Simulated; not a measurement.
Method: DFT PBE, scalar-relativistic, plane waves, PAW.

Structure of SrSnP:

```
CELL_PARAMETERS angstrom
4.39054 0.00000 0.00000
0.00000 4.39054 0.00000
0.00000 0.00000 9.04206
ATOMIC_POSITIONS crystal
Sr 0.00000 0.50000 0.66611
Sr 0.50000 0.00000 0.33389
Sn 0.50000 0.00000 0.94742
Sn 0.00000 0.50000 0.05258
P 0.00000 0.50000 0.32721
P 0.50000 0.00000 0.67279
```

Settings: cutoff 420 eV, Γ-centred mesh 8×8×4 on the computed 6-atom cell, Gaussian smearing of 0.10 eV; no spin polarisation.

Levels along Γ–X–M–Γ–Z–R–A–Z | X–R | M–A, in eV from the Fermi level, sorted by energy at each point. Points in fractions of the primitive reciprocal vectors: Γ (0.000 0.000 0.000), X (0.000 0.500 0.000), M (0.500 0.500 0.000), Z (0.000 0.000 0.500), R (0.000 0.500 0.500), A (0.500 0.500 0.500).
```tsv
point	k (1/Å, with 2π)	band 26	band 27	band 28	band 29	band 30	band 31	band 32
Γ	0.000	-1.57	-0.54	-0.54	0.04	0.04	1.20	2.20
-	0.102	-1.13	-0.68	-0.59	-0.01	0.03	1.36	2.32
-	0.204	-1.07	-0.99	-0.75	0.02	0.05	1.72	2.51
-	0.307	-1.32	-1.31	-0.95	0.06	0.30	2.11	2.59
-	0.409	-1.56	-1.53	-1.15	0.22	0.58	2.25	2.54
-	0.511	-1.73	-1.55	-1.32	0.50	0.84	2.08	2.35
-	0.613	-1.84	-1.55	-1.45	0.90	1.10	1.69	1.97
X	0.716	-1.89	-1.53	-1.53	1.37	1.37	1.39	1.39
-	0.818	-1.88	-1.55	-1.55	0.59	0.59	1.98	1.98
-	0.920	-1.85	-1.63	-1.63	-0.17	-0.17	2.25	2.25
-	1.022	-1.94	-1.65	-1.65	-0.77	-0.77	2.41	2.41
-	1.124	-2.18	-1.58	-1.58	-1.14	-1.14	2.55	2.55
-	1.227	-2.31	-1.53	-1.53	-1.32	-1.32	2.63	2.63
-	1.329	-2.28	-1.53	-1.53	-1.39	-1.39	2.60	2.60
M	1.431	-2.25	-1.55	-1.55	-1.40	-1.40	2.57	2.57
-	1.576	-2.17	-1.53	-1.50	-1.40	-1.37	2.62	2.65
-	1.720	-1.90	-1.49	-1.46	-1.27	-1.08	2.63	2.78
-	1.865	-1.78	-1.51	-1.33	-1.09	-0.01	2.40	3.03
-	2.009	-1.62	-1.41	-1.13	-0.82	1.40	2.02	2.91
-	2.154	-1.27	-1.14	-0.89	-0.47	1.03	2.24	2.54
-	2.298	-0.98	-0.79	-0.65	-0.13	0.17	1.51	2.45
Γ	2.443	-1.57	-0.54	-0.54	0.04	0.04	1.20	2.20
-	2.493	-1.56	-0.55	-0.55	0.07	0.07	1.21	2.19
-	2.542	-1.53	-0.59	-0.59	0.14	0.14	1.22	2.08
-	2.592	-1.48	-0.64	-0.64	0.24	0.24	1.24	1.68
-	2.642	-1.42	-0.68	-0.68	0.34	0.34	1.26	1.29
-	2.691	-1.36	-0.72	-0.72	0.43	0.43	0.95	1.29
-	2.741	-1.32	-0.74	-0.74	0.49	0.49	0.70	1.31
Z	2.790	-1.31	-0.74	-0.74	0.51	0.51	0.61	1.31
-	2.893	-1.04	-0.92	-0.79	0.36	0.47	0.76	1.46
-	2.995	-1.32	-1.06	-0.91	0.38	0.40	0.90	1.80
-	3.097	-1.52	-1.41	-1.07	0.37	0.63	1.04	2.21
-	3.199	-1.83	-1.52	-1.24	0.46	0.97	1.20	2.42
-	3.301	-2.17	-1.54	-1.38	0.69	1.34	1.40	2.31
-	3.404	-2.35	-1.55	-1.49	1.05	1.61	1.79	2.06
R	3.506	-2.46	-1.54	-1.54	1.52	1.52	1.86	1.86
-	3.608	-2.43	-1.58	-1.58	0.92	0.92	1.93	1.93
-	3.710	-2.35	-1.69	-1.69	0.24	0.24	1.95	1.95
-	3.813	-2.22	-1.85	-1.85	-0.26	-0.26	1.89	1.89
-	3.915	-2.10	-1.93	-1.93	-0.52	-0.52	1.62	1.62
-	4.017	-2.03	-1.86	-1.86	-0.61	-0.61	1.30	1.30
-	4.119	-1.96	-1.79	-1.79	-0.60	-0.60	1.07	1.07
A	4.221	-1.93	-1.76	-1.76	-0.59	-0.59	0.99	0.99
-	4.366	-1.91	-1.85	-1.76	-0.65	-0.57	1.05	1.24
-	4.511	-2.02	-1.83	-1.82	-0.49	-0.44	1.24	1.72
-	4.655	-2.07	-1.90	-1.69	-0.36	0.45	1.53	1.53
-	4.800	-1.83	-1.83	-1.48	-0.15	1.22	1.79	1.92
-	4.944	-1.51	-1.34	-1.20	0.13	0.93	1.39	2.27
-	5.089	-1.01	-0.97	-0.90	0.39	0.43	0.83	1.61
Z	5.233	-1.31	-0.74	-0.74	0.51	0.51	0.61	1.31
X	5.233	-1.89	-1.53	-1.53	1.37	1.37	1.39	1.39
-	5.283	-1.91	-1.53	-1.53	1.39	1.39	1.40	1.40
-	5.333	-1.96	-1.53	-1.53	1.41	1.41	1.44	1.44
-	5.382	-2.04	-1.53	-1.53	1.44	1.44	1.52	1.52
-	5.432	-2.15	-1.54	-1.54	1.47	1.47	1.61	1.61
-	5.482	-2.27	-1.54	-1.54	1.49	1.49	1.72	1.72
-	5.531	-2.40	-1.54	-1.54	1.51	1.51	1.82	1.82
R	5.581	-2.46	-1.54	-1.54	1.52	1.52	1.86	1.86
M	5.581	-2.25	-1.55	-1.55	-1.40	-1.40	2.57	2.57
-	5.630	-2.22	-1.62	-1.62	-1.32	-1.32	2.36	2.36
-	5.680	-2.16	-1.71	-1.71	-1.18	-1.18	2.04	2.04
-	5.730	-2.07	-1.79	-1.79	-1.03	-1.03	1.72	1.72
-	5.779	-1.96	-1.85	-1.85	-0.88	-0.88	1.44	1.44
-	5.829	-1.90	-1.86	-1.86	-0.74	-0.74	1.21	1.21
-	5.879	-1.93	-1.79	-1.79	-0.63	-0.63	1.05	1.05
A	5.928	-1.93	-1.76	-1.76	-0.59	-0.59	0.99	0.99
```

Cost: 1 run of about 2 core-minutes, on Arm Neoverse V2 (shared hosts).